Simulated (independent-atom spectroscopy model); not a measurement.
## CdIn₂Se₄: microprobe k-ratios

Material: CdIn₂Se₄, density 5.299 g/cm³ (from a DFT-relaxed cell). k-ratios are calculated against notional pure-element standards by Monte Carlo with 8000 tracks; absorption is included, secondary fluorescence is not, and H to Be give no line.

Input settings:

```yaml
task: "epma"
elements: ["Cd", "In", "Se"]
counts: [1, 2, 4]
density: 5.299   # g/cm^3
beam_energy: 10.0   # keV
take_off_angle: 40   # deg
```

Beam 10 keV at normal incidence, take-off angle 40°.

```tsv
line	mass share (%)	k-ratio	k / mass fraction	escaping fraction	mean depth (nm)
Cd Lα	17.1	0.162	0.95	0.92	150
In Lα	34.9	0.331	0.95	0.93	140
Se Lα	48.0	0.412	0.86	0.73	170
```

Run: 0.44 s of CPU time on 1 thread of Intel(R) Xeon(R) Processor @ 2.60GHz (shared host), peak memory 0.87 GiB. The time includes the standards where they had not yet been cached.
